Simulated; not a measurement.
The system is NiO2.

```
CELL_PARAMETERS angstrom
1.40213 0.80952 6.97429
-1.40213 0.80952 6.97429
0.00000 -1.61904 6.97429
ATOMIC_POSITIONS crystal
Ni 0.00000 0.00000 0.00000
O 0.37879 0.37879 0.37879
O 0.62121 0.62121 0.62121
```

The cell comes from a database or a generator and needn't be the stable form of this composition.

Base run:

```yaml
Program: an electronic-structure code
Functional: LDA
Potentials_or_basis: all-electron LAPW, scalar-relativistic
Cutoff: 438 eV (chosen from the basis error)
Basis_error_allowed: 0.002 eV/atom
k_mesh: 11 × 11 × 11
Occupations: fermi-dirac, width 0.05 eV
Spin: collinear spin, ferromagnetic start
Starting_moments: "[1.0, 0.0, 0.0] μB"
```

Its results: band gap on the k mesh 1.21 eV, indirect (least direct gap 1.47 eV); pressure -7.7 GPa; net moment 0.00 μB per cell; largest force 0.958 eV/Å.

Task: The run is repeated on the same cell with these changes: functional from LDA to r2SCAN. What comes out?

Result: Band gap on the k mesh 1.78 eV, indirect (least direct gap 2.02 eV); pressure -4.2 GPa; net moment 0.00 μB per cell; largest force 0.453 eV/Å.

r2SCAN gives the wider gap, since meta-GGAs in the generalised Kohn-Sham scheme recover part of the derivative discontinuity.

Caveats: the starting moments weren't kept.

Wall-clock times with 3 atoms in the input: LDA band structure, 2.5 min; r2SCAN band structure, 4.3 min. They ran on 4 threads of Intel Xeon at 2.5 GHz (Skylake/Cascade Lake). This isn't a like-for-like benchmark. The hosts were shared with other jobs. The program was a development build.
